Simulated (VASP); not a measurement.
# CdO (Monteponite) (Fm-3m) in VASP: notebook, part 2 of 2

VASP 6.6.1.

## Step 3: Band structure, RPBE

POSCAR reads:

```
CdO
1.0
    0.0000000000      2.3495000000      2.3495000000
    2.3495000000      0.0000000000      2.3495000000
    2.3495000000      2.3495000000      0.0000000000
Cd O
1 1
Direct
    0.0000000000      0.0000000000      0.0000000000
    0.5000000000      0.5000000000      0.5000000000
```

INCAR.step1 reads:

```
SYSTEM = CdO
PREC     = Accurate       ! precision mode
ENCUT    = 520            ! plane-wave cutoff, eV
EDIFF    = 1E-6           ! SCF threshold, eV
ISMEAR   = -1             ! smearing method
SIGMA    = 0.05           ! smearing width, eV
LREAL    = .FALSE.        ! projectors in reciprocal space
LASPH    = .TRUE.         ! aspherical terms in the spheres
NELM     = 100            ! most SCF steps
ALGO     = Normal         ! electronic algorithm
ISIF     = 2              ! what is computed and relaxed
LWAVE    = .FALSE.        ! write WAVECAR
LCHARG   = .TRUE.         ! write CHGCAR
GGA      = RP             ! functional
NBANDS   = 16             ! bands
```

KPOINTS.step1 reads:

```
Automatic mesh
0
G
  10 10 10
  0 0 0
```

INCAR.step2 reads:

```
SYSTEM = CdO
PREC     = Accurate       ! precision mode
ENCUT    = 520            ! plane-wave cutoff, eV
EDIFF    = 1E-6           ! SCF threshold, eV
ISMEAR   = 0              ! smearing method
SIGMA    = 0.05           ! smearing width, eV
LREAL    = .FALSE.        ! projectors in reciprocal space
LASPH    = .TRUE.         ! aspherical terms in the spheres
NELM     = 100            ! most SCF steps
ALGO     = Normal         ! electronic algorithm
ISIF     = 2              ! what is computed and relaxed
LWAVE    = .FALSE.        ! write WAVECAR
LCHARG   = .FALSE.        ! write CHGCAR
GGA      = RP             ! functional
NBANDS   = 16             ! bands
ICHARG   = 11             ! starting density
```

KPOINTS.step2 reads:

```
path GXWKGLUWLK,UX
15
line-mode
reciprocal
 0.0000000000  0.0000000000  0.0000000000  G
 0.5000000000  0.0000000000  0.5000000000  X

 0.5000000000  0.0000000000  0.5000000000  X
 0.5000000000  0.2500000000  0.7500000000  W

 0.5000000000  0.2500000000  0.7500000000  W
 0.3750000000  0.3750000000  0.7500000000  K

 0.3750000000  0.3750000000  0.7500000000  K
 0.0000000000  0.0000000000  0.0000000000  G

 0.0000000000  0.0000000000  0.0000000000  G
 0.5000000000  0.5000000000  0.5000000000  L

 0.5000000000  0.5000000000  0.5000000000  L
 0.6250000000  0.2500000000  0.6250000000  U

 0.6250000000  0.2500000000  0.6250000000  U
 0.5000000000  0.2500000000  0.7500000000  W

 0.5000000000  0.2500000000  0.7500000000  W
 0.5000000000  0.5000000000  0.5000000000  L

 0.5000000000  0.5000000000  0.5000000000  L
 0.3750000000  0.3750000000  0.7500000000  K

 0.6250000000  0.2500000000  0.6250000000  U
 0.5000000000  0.0000000000  0.5000000000  X
```

Potentials or basis: VASP PAW PBE potentials, release 64 (Cd, O).

Run with:

```bash
$ cat potpaw_PBE.64/Cd/POTCAR potpaw_PBE.64/O/POTCAR > POTCAR
$ cp INCAR.step1 INCAR
$ cp KPOINTS.step1 KPOINTS
$ mpirun -np 1 vasp_std > vasp.out
$ cp INCAR.step2 INCAR
$ cp KPOINTS.step2 KPOINTS
$ mpirun -np 1 vasp_std > vasp.out
```

OUTCAR:

```text
SYSTEM = CdO
   PREC = Accurate
   ENCUT = 520
   EDIFF = 1E-6
   ISMEAR = 0
   LREAL = .FALSE.
   LASPH = .TRUE.
   NELM = 100
   ISIF = 2
   GGA = RP
   ICHARG = 11

 ion  position               nearest neighbor table
   1  0.000  0.000  0.000-   2 2.35   2 2.35   2 2.35   2 2.35   2 2.35   2 2.35
   2  0.500  0.500  0.500-   1 2.35   1 2.35   1 2.35   1 2.35   1 2.35   1 2.35

  LATTYP: Found a face centered cubic cell.
 ALAT       =     4.6990000000

  Lattice vectors:

[... 639 lines left out ...]

  FORCE on cell =-STRESS in cart. coord.  units (eV):
  Direction    XX          YY          ZZ          XY          YZ          ZX
  --------------------------------------------------------------------------------------
  -------------------------------------------------------------------------------------
  Total        0.6847890      0.6847890      0.6847890     -0.0000000     -0.0000000     -0.0000000
  in kB       42.2971420     42.2971420     42.2971420     -0.0000000     -0.0000000     -0.0000000
  external PRESSURE =      42.2971420 kB  Pullay stress =       0.0000000 kB

 VOLUME and BASIS-vectors are now :
 -----------------------------------------------------------------------------
  energy-cutoff  :      520.00
  volume of cell :       25.94
      direct lattice vectors                 reciprocal lattice vectors
     0.000000000  2.349500000  2.349500000    -0.212811236  0.212811236  0.212811236
     2.349500000  0.000000000  2.349500000     0.212811236 -0.212811236  0.212811236
     2.349500000  2.349500000  0.000000000     0.212811236  0.212811236 -0.212811236

 POSITION                                       TOTAL-FORCE (eV/Angst)
 -----------------------------------------------------------------------------------
      0.00000      0.00000      0.00000         0.000000      0.000000      0.000000
      2.34950      2.34950      2.34950         0.000000     -0.000000      0.000000
 -----------------------------------------------------------------------------------
    total drift:                                0.000000      0.000000      0.000000

  FREE ENERGIE OF THE ION-ELECTRON SYSTEM (eV)
  ---------------------------------------------------
  free  energy   TOTEN  =        -6.9506635772 eV

  energy  without entropy=       -6.9476529042  energy(sigma->0) =       -6.94915824
```

OUTCAR.step1:

```text
SYSTEM = CdO
   PREC = Accurate
   ENCUT = 520
   EDIFF = 1E-6
   ISMEAR = -1
   LREAL = .FALSE.
[... 679 lines left out ...]
      0.00000      0.00000      0.00000        -0.000000      0.000000     -0.000000
      2.34950      2.34950      2.34950         0.000000     -0.000000      0.000000
 -----------------------------------------------------------------------------------
    total drift:                                0.000000      0.000000      0.000000

  FREE ENERGIE OF THE ION-ELECTRON SYSTEM (eV)
  ---------------------------------------------------
  free  energy   TOTEN  =        -6.8695305989 eV

  energy  without entropy=       -6.8689920822  energy(sigma->0) =       -6.86926134
```

OSZICAR.step1:

```text
N       E                     dE             d eps       ncg     rms          rms(c)
DAV:   1     0.115734985315E+03    0.11573E+03   -0.10286E+04  1552   0.115E+03
DAV:   2    -0.544652229990E+01   -0.12118E+03   -0.11212E+03  1720   0.288E+02
DAV:   3    -0.868767270851E+01   -0.32412E+01   -0.32362E+01  1800   0.522E+01
DAV:   4    -0.869458867087E+01   -0.69160E-02   -0.69158E-02  1904   0.237E+00
DAV:   5    -0.869460831882E+01   -0.19648E-04   -0.19648E-04  1888   0.114E-01    0.108E+01
DAV:   6    -0.690384185034E+01    0.17908E+01   -0.48743E+00  1952   0.372E+01    0.940E+00
DAV:   7    -0.688208568715E+01    0.21756E-01   -0.70188E-01  1616   0.798E+00    0.473E+00
DAV:   8    -0.687190899476E+01    0.10177E-01   -0.80709E-02  1568   0.267E+00    0.762E-01
DAV:   9    -0.686926334608E+01    0.26456E-02   -0.77891E-03  1816   0.949E-01    0.983E-02
DAV:  10    -0.686948374240E+01   -0.22040E-03   -0.85778E-04  1688   0.315E-01    0.452E-02
DAV:  11    -0.686953391956E+01   -0.50177E-04   -0.72919E-05  1744   0.791E-02    0.208E-02
DAV:  12    -0.686953056875E+01    0.33508E-05   -0.11274E-05  1776   0.310E-02    0.117E-02
DAV:  13    -0.686953059889E+01   -0.30140E-07   -0.13615E-06  1664   0.114E-02
   1 F= -.68695306E+01 E0= -.68692613E+01  d E =-.538517E-03
```

Wall time 1.8 min (1 thread of Intel Xeon Platinum 8175M at 2.50GHz (Skylake/Cascade Lake), shared host); peak memory 0.19 GiB.

Results:

```yaml
Band_gap_along_the_path: none (metal or under the smearing width)
```

Levels at the corners of the path, in eV from the Fermi level:
| point | band 6 | band 7 | band 8 | band 9 | band 10 | band 11 | band 12 | band 13 |
| --- | --- | --- | --- | --- | --- | --- | --- | --- |
| Γ | -6.60 | -1.48 | -1.48 | -1.48 | -0.52 | 14.93 | 16.94 | 16.94 |
| X | -5.91 | -4.45 | -2.45 | -2.45 | 3.84 | 8.49 | 11.12 | 13.32 |
| X | -5.91 | -4.45 | -2.45 | -2.45 | 3.84 | 8.49 | 11.12 | 13.32 |
| W | -6.01 | -3.13 | -3.13 | -2.01 | 5.94 | 8.88 | 8.88 | 10.69 |
| W | -6.01 | -3.13 | -3.13 | -2.01 | 5.94 | 8.88 | 8.88 | 10.69 |
| K | -6.19 | -3.54 | -3.01 | -1.41 | 5.38 | 8.55 | 8.59 | 12.90 |
| K | -6.19 | -3.54 | -3.01 | -1.41 | 5.38 | 8.55 | 8.59 | 12.90 |
| Γ | -6.60 | -1.48 | -1.48 | -1.48 | -0.52 | 14.93 | 16.94 | 16.94 |
| Γ | -6.60 | -1.48 | -1.48 | -1.48 | -0.52 | 14.93 | 16.94 | 16.94 |
| L | -6.35 | -3.96 | -0.17 | -0.17 | 4.38 | 7.24 | 11.91 | 11.91 |
| L | -6.35 | -3.96 | -0.17 | -0.17 | 4.38 | 7.24 | 11.91 | 11.91 |
| U | -6.19 | -3.54 | -3.01 | -1.41 | 5.38 | 8.55 | 8.59 | 12.90 |
| U | -6.19 | -3.54 | -3.01 | -1.41 | 5.38 | 8.55 | 8.59 | 12.90 |
| W | -6.01 | -3.13 | -3.13 | -2.01 | 5.94 | 8.88 | 8.88 | 10.69 |
| W | -6.01 | -3.13 | -3.13 | -2.01 | 5.94 | 8.88 | 8.88 | 10.69 |
| L | -6.35 | -3.96 | -0.17 | -0.17 | 4.38 | 7.24 | 11.91 | 11.91 |
| L | -6.35 | -3.96 | -0.17 | -0.17 | 4.38 | 7.24 | 11.91 | 11.91 |
| K | -6.19 | -3.54 | -3.01 | -1.41 | 5.38 | 8.55 | 8.59 | 12.90 |
| U | -6.19 | -3.54 | -3.01 | -1.41 | 5.38 | 8.55 | 8.59 | 12.90 |
| X | -5.91 | -4.45 | -2.45 | -2.45 | 3.84 | 8.49 | 11.12 | 13.32 |

Caveat: the log is that of the step along the path at fixed density, whose energy, stress, charges and moments have no meaning; the PAW data sets were made with another functional, which shifts forces and pressure a little; this crystal is a semiconductor, whose small gap the functional closes, so the metal is an error of the method.

## Step 4: Band structure, revPBE

INCAR reads:

```
SYSTEM = CdO
PREC     = Accurate       ! precision mode
ENCUT    = 520            ! plane-wave cutoff, eV
EDIFF    = 1E-7           ! SCF threshold, eV
ISMEAR   = -1             ! smearing method
SIGMA    = 0.05           ! smearing width, eV
LREAL    = .False.        ! projectors in reciprocal space
LASPH    = .True.         ! aspherical terms in the spheres
NELM     = 100            ! most SCF steps
ALGO     = Normal         ! electronic algorithm
ISIF     = 2              ! what is computed and relaxed
LWAVE    = .False.        ! write WAVECAR
LCHARG   = .False.        ! write CHGCAR
GGA      = RE             ! functional
```

KPOINTS reads:

```
regular mesh
0
Gamma
  10 10 10
  0 0 0
```

POSCAR is that of step 3.

KPOINTS_OPT reads:

```
path GXWKGLUWLK,UX
10
line-mode
reciprocal
 0.0000000000  0.0000000000  0.0000000000  G
 0.5000000000  0.0000000000  0.5000000000  X

 0.5000000000  0.0000000000  0.5000000000  X
 0.5000000000  0.2500000000  0.7500000000  W

 0.5000000000  0.2500000000  0.7500000000  W
 0.3750000000  0.3750000000  0.7500000000  K

 0.3750000000  0.3750000000  0.7500000000  K
 0.0000000000  0.0000000000  0.0000000000  G

 0.0000000000  0.0000000000  0.0000000000  G
 0.5000000000  0.5000000000  0.5000000000  L

 0.5000000000  0.5000000000  0.5000000000  L
 0.6250000000  0.2500000000  0.6250000000  U

 0.6250000000  0.2500000000  0.6250000000  U
 0.5000000000  0.2500000000  0.7500000000  W

 0.5000000000  0.2500000000  0.7500000000  W
 0.5000000000  0.5000000000  0.5000000000  L

 0.5000000000  0.5000000000  0.5000000000  L
 0.3750000000  0.3750000000  0.7500000000  K

 0.6250000000  0.2500000000  0.6250000000  U
 0.5000000000  0.0000000000  0.5000000000  X
```

Potentials or basis: VASP PAW PBE potentials, release 64 (Cd, O).

Run with:

```bash
$ cat potpaw_PBE.64/Cd/POTCAR potpaw_PBE.64/O/POTCAR > POTCAR
$ mpirun -np 1 vasp_std > vasp.out
```

OUTCAR:

```text
SYSTEM = CdO
   PREC = Accurate
   ENCUT = 520
   EDIFF = 1E-7
   ISMEAR = -1
   LREAL = .False.
   LASPH = .True.
   NELM = 100
   ISIF = 2
   GGA = RE

 ion  position               nearest neighbor table
   1  0.000  0.000  0.000-   2 2.35   2 2.35   2 2.35   2 2.35   2 2.35   2 2.35
   2  0.500  0.500  0.500-   1 2.35   1 2.35   1 2.35   1 2.35   1 2.35   1 2.35

  LATTYP: Found a face centered cubic cell.
 ALAT       =     4.6990000000

  Lattice vectors:

 A1 = (   0.0000000000,   2.3495000000,   2.3495000000)
 A2 = (   2.3495000000,   0.0000000000,   2.3495000000)
 A3 = (   2.3495000000,   2.3495000000,   0.0000000000)

Analysis of symmetry for initial positions (statically):
=====================================================================
 Subroutine PRICEL returns:
 Original cell was already a primitive cell.

 Routine SETGRP: Setting up the symmetry group for a
 face centered cubic supercell.

 Subroutine GETGRP returns: Found 48 space group operations
 (whereof 48 operations were pure point group operations)
 out of a pool of 48 trial point group operations.

The static configuration has the point symmetry O_h .
[... 175 lines left out ...]
      5      -4.2659      2.00000
      6      -4.2659      2.00000
      7       0.8331      2.00000
      8       0.8331      2.00000
      9       0.8331      2.00000
     10       1.7785      1.99996
     11      17.2150      0.00000
     12      19.2339      0.00000
     13      19.2339      0.00000
[... 354 lines left out ...]
  band No.  band energies     occupation
      1     -14.6793      2.00000
      2      -4.9267      2.00000
      3      -4.6410      2.00000
      4      -4.2814      2.00000
      5      -4.1108      2.00000
      6      -3.9845      2.00000
      7      -1.2813      2.00000
      8       0.3046      2.00000
      9       0.3751      2.00000
     10       6.6811      0.00000
     11      11.0206      0.00000
     12      13.1096      0.00000
     13      15.5211      0.00000

 [... further k-points ...]

------------------------ aborting loop because EDIFF is reached ----------------------------------------

  FORCE on cell =-STRESS in cart. coord.  units (eV):
  Direction    XX          YY          ZZ          XY          YZ          ZX
  --------------------------------------------------------------------------------------
  -------------------------------------------------------------------------------------
  Total        1.7627907      1.7627907      1.7627907      0.0000000      0.0000000      0.0000000
  in kB      108.8817271    108.8817271    108.8817271      0.0000000      0.0000000      0.0000000
  external PRESSURE =     108.8817271 kB  Pullay stress =       0.0000000 kB

 VOLUME and BASIS-vectors are now :
 -----------------------------------------------------------------------------
  energy-cutoff  :      520.00
  volume of cell :       25.94
      direct lattice vectors                 reciprocal lattice vectors
     0.000000000  2.349500000  2.349500000    -0.212811236  0.212811236  0.212811236
     2.349500000  0.000000000  2.349500000     0.212811236 -0.212811236  0.212811236
     2.349500000  2.349500000  0.000000000     0.212811236  0.212811236 -0.212811236

 POSITION                                       TOTAL-FORCE (eV/Angst)
 -----------------------------------------------------------------------------------
      0.00000      0.00000      0.00000        -0.000000     -0.000000     -0.000000
      2.34950      2.34950      2.34950         0.000000      0.000000      0.000000
 -----------------------------------------------------------------------------------
    total drift:                                0.000000      0.000000      0.000000

  FREE ENERGIE OF THE ION-ELECTRON SYSTEM (eV)
  ---------------------------------------------------
  free  energy   TOTEN  =        -6.9836703000 eV

  energy  without entropy=       -6.9831318992  energy(sigma->0) =       -6.98340110
```

stdout:

```text
POSCAR found type information on POSCAR CdO
 POSCAR found :  2 types and       2 ions
 scaLAPACK will be used
 -----------------------------------------------------------------------------
|                                                                             |
|                                                                             |
|     You enforced a specific xc type in the INCAR file but a different       |
|     I HOPE YOU KNOW WHAT YOU ARE DOING!                                     |
|                                                                             |
 -----------------------------------------------------------------------------

 LDA part: xc-table for (Slater+PW92), standard interpolation
 POSCAR, INCAR and KPOINTS ok, starting setup
 FFT: planning ... GRIDC
 FFT: planning ... GRID_SOFT
 FFT: planning ... GRID
 WAVECAR not read
 entering main loop
 Start KPOINTS_OPT (optional k-point list driver)
k-point batch [1-47\100]
k-point batch [48-94\100]
k-point batch [95-100\100]
```

Wall time 90 s (1 thread of Intel Xeon Platinum 8175M at 2.50GHz (Skylake/Cascade Lake), shared host); peak memory 0.17 GiB.

What came out:

```
Free energy             : -6.9837 eV
Pressure                : 10.9 GPa
Band gap along the path : none (metal or under the smearing width)
```

Levels at the corners of the path, in eV from the Fermi level:
| point | band 5 | band 6 | band 7 | band 8 | band 9 | band 10 | band 11 | band 12 | band 13 |
| --- | --- | --- | --- | --- | --- | --- | --- | --- | --- |
| Γ | -6.58 | -6.58 | -1.48 | -1.48 | -1.48 | -0.54 | 14.90 | 16.92 | 16.92 |
| X | -6.21 | -5.89 | -4.46 | -2.45 | -2.45 | 3.81 | 8.46 | 11.10 | 13.29 |
| X | -6.21 | -5.89 | -4.46 | -2.45 | -2.45 | 3.81 | 8.46 | 11.10 | 13.29 |
| W | -6.20 | -6.00 | -3.14 | -3.14 | -2.01 | 5.91 | 8.85 | 8.85 | 10.66 |
| W | -6.20 | -6.00 | -3.14 | -3.14 | -2.01 | 5.91 | 8.85 | 8.85 | 10.66 |
| K | -6.29 | -6.18 | -3.55 | -3.02 | -1.41 | 5.35 | 8.52 | 8.56 | 12.87 |
| K | -6.29 | -6.18 | -3.55 | -3.02 | -1.41 | 5.35 | 8.52 | 8.56 | 12.87 |
| Γ | -6.58 | -6.58 | -1.48 | -1.48 | -1.48 | -0.54 | 14.90 | 16.92 | 16.92 |
| Γ | -6.58 | -6.58 | -1.48 | -1.48 | -1.48 | -0.54 | 14.90 | 16.92 | 16.92 |
| L | -6.34 | -6.34 | -3.97 | -0.17 | -0.17 | 4.35 | 7.22 | 11.87 | 11.87 |
| L | -6.34 | -6.34 | -3.97 | -0.17 | -0.17 | 4.35 | 7.22 | 11.87 | 11.87 |
| U | -6.29 | -6.18 | -3.55 | -3.02 | -1.41 | 5.35 | 8.52 | 8.56 | 12.87 |
| U | -6.29 | -6.18 | -3.55 | -3.02 | -1.41 | 5.35 | 8.52 | 8.56 | 12.87 |
| W | -6.20 | -6.00 | -3.14 | -3.14 | -2.01 | 5.91 | 8.85 | 8.85 | 10.66 |
| W | -6.20 | -6.00 | -3.14 | -3.14 | -2.01 | 5.91 | 8.85 | 8.85 | 10.66 |
| L | -6.34 | -6.34 | -3.97 | -0.17 | -0.17 | 4.35 | 7.22 | 11.87 | 11.87 |
| L | -6.34 | -6.34 | -3.97 | -0.17 | -0.17 | 4.35 | 7.22 | 11.87 | 11.87 |
| K | -6.29 | -6.18 | -3.55 | -3.02 | -1.41 | 5.35 | 8.52 | 8.56 | 12.87 |
| U | -6.29 | -6.18 | -3.55 | -3.02 | -1.41 | 5.35 | 8.52 | 8.56 | 12.87 |
| X | -6.21 | -5.89 | -4.46 | -2.45 | -2.45 | 3.81 | 8.46 | 11.10 | 13.29 |

Caveat: the PAW data sets were made with another functional, which shifts forces and pressure a little; this crystal is a semiconductor, whose small gap the functional closes, so the metal is an error of the method.
